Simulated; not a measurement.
Here is a calculation.

input.yaml

```yaml
crystal:
  lattice:
    - [3.9754087609, 0.0, 0.0]
    - [1.986098734, 3.4440312671, 0.0]
    - [0.0164400351, 0.028333768, 9.864078364]
  atoms:
    - { symbol: In, position: [0.66684806, 0.66583123, 0.1896293] }
    - { symbol: In, position: [0.33315194, 0.33416877, 0.8103707] }
    - { symbol: Se, position: [0.6665612, 0.66881569, 0.67634528] }
    - { symbol: Se, position: [0.3334388, 0.33118431, 0.32365472] }
    - { symbol: Se, position: [0.0, 0.0, 0.0] }
hamiltonian:
  xc: pbe
  pseudopotentials: { kind: paw }
kpoints:
  mp_grid: { grid: [8, 8, 3] }
  band_path:
    path:
      - [[0.0, 0.0, 0.5], [0.0, 0.0, 0.0], [0.5, 0.0, 0.0]]
      - [[0.5, 0.0, 0.5], [0.0, 0.0, 0.0], [0.0, 0.5, 0.0]]
      - [[0.0, 0.5, 0.5], [0.0, 0.0, 0.0], [0.5, 0.5, 0.0]]
      - [[0.5, 0.5, 0.5], [0.0, 0.0, 0.0]]
    npoints: 14
scf:
  occupations: { method: fermi_dirac, width: 0.05 }
  n_extra_bands: 12
output:
  forces: true
  stress: true
  eigenvalues: true
  fatbands: false
```

Potentials or basis: built-in PAW.

The run is started by

```bash
$ dft run input.yaml --threads 2 --pin off --max-ram 5632MiB --backend cpu --events-out ev --progress --plain --runs-dir out
```

Q: Predict the band gap along the path.

A: 0.32 eV, indirect (least direct gap 0.58 eV).

Q: Estimate the band gap on the k mesh.

A: 0.23 eV, indirect (least direct gap 0.58 eV).

Q: Estimate the pressure.

A: 1.8 GPa.

Levels at the corners of the path, in eV from the valence-band top:
```tsv
point	band 35	band 36	band 37	band 38	band 39	band 40
X	-0.17	-0.12	-0.12	2.14	2.65	3.27
Γ	-0.06	-0.06	-0.06	1.11	3.03	3.33
Y	-1.19	-0.53	-0.26	0.32	3.01	4.13
L	-1.32	-0.16	-0.06	0.71	2.61	3.74
Γ	-0.06	-0.06	-0.06	1.11	3.03	3.33
Z	-1.19	-0.52	-0.26	0.32	3.01	4.13
N	-1.32	-0.16	-0.07	0.71	2.61	3.74
Γ	-0.06	-0.06	-0.06	1.11	3.03	3.33
M	-1.19	-0.53	-0.27	0.32	3.00	4.13
R	-1.32	-0.16	-0.05	0.70	2.60	3.73
Γ	-0.06	-0.06	-0.06	1.11	3.03	3.33
```

Caveat: spin-orbit coupling is left out, which moves the levels of the heavy elements. Expect the measured gap to be larger: semilocal functionals such as PBE lack the derivative discontinuity.
